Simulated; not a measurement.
# YCu: convergence with LAPW's plane-wave cutoff

The task here is to estimate one member of a computed series from the others.

Computed with an electronic-structure code (DFT, r2SCAN, all-electron LAPW, scalar-relativistic, unless a step's input says otherwise).

1 further run of the same task is left out (it didn't finish).

### Starting point

It takes space group Pm-3m (No. 221, cubic). Conventional cell: a = 3.458 Å, b = 3.458 Å, c = 3.458 Å, α = 90.00°, β = 90.00°, γ = 90.00°. Y (site symmetry m-3m) has 8 Cu at 2.99 Å as nearest neighbours. Cu (site symmetry m-3m) has 8 Y at 2.99 Å as nearest neighbours.

Structure file:

```xyz
2
Lattice="3.4581 0.0000 0.0000 0.0000 3.4581 0.0000 0.0000 0.0000 3.4581" Properties=species:S:1:pos:R:3 pbc="T T T"
Y     0.0000    0.0000    0.0000
Cu    1.7291    1.7291    1.7291
```

Structure from a Materials Project entry, not relaxed further.

Atoms are numbered in the order of the input: Y1, Cu2.

Set-up of the first run:

input.yaml

```yaml
crystal:
  lattice:
    - [3.45811539, 0.0, 0.0]
    - [0.0, 3.45811539, 0.0]
    - [0.0, 0.0, 3.45811539]
  atoms:
    - { symbol: "Y", position: [0.0, 0.0, 0.0] }
    - { symbol: Cu, position: [0.5, 0.5, 0.5] }
kpoints:
  mp_grid: { grid: [11, 11, 11] }
scf:
  occupations: { method: fermi_dirac, width: 0.03 }
hamiltonian:
  xc: r2scan
  pseudopotentials: { kind: all_electron, lapw: { basis_error: 0.001 } }
output:
  forces: true
  stress: true
  eigenvalues: true
basis:
  ecutwfc: 120
```

Launch:

```bash
$ dft run input.yaml --threads 1 --pin off --max-ram 2048MiB --backend cpu --events-out ev --progress --plain --runs-dir out
```

Among the steps run: With plane-wave cutoff typed as 120 eV; With plane-wave cutoff typed as 150 eV; With plane-wave cutoff typed as 180 eV; With plane-wave cutoff typed as 260 eV.

One of the session's tables, all rows but one given; the rest of the session is left out.

It belongs to the step «The sweep in one table». 

| cutoff (eV) | pressure (GPa) |
| --- | --- |
| 120 | 0.30 |
| 150 | ? |
| 180 | 0.23 |
| 260 | 0.23 |

**Question.** Estimate the row for cutoff (eV) = 150.

Worked estimate for «pressure (GPa)». A straight line through the neighbours (120, 0.30) and (180, 0.23) gives 0.30 + (0.23 − 0.30) × (150 − 120) / (180 − 120) = 0.27; a parabola fitted to 3 rows on both sides gives 0.26.

**Answer.** pressure (GPa): 0.24. In «pressure (GPa)» the line misses by +0.03 and the parabola by +0.02.

Energies are those extrapolated to zero smearing.

Time and hardware: 4 timed runs behind this (inputs of 2 atoms) took 15 to 26 s of wall time each, on one thread of Arm Neoverse V1. The hosts were shared with other jobs. The program was a development build.
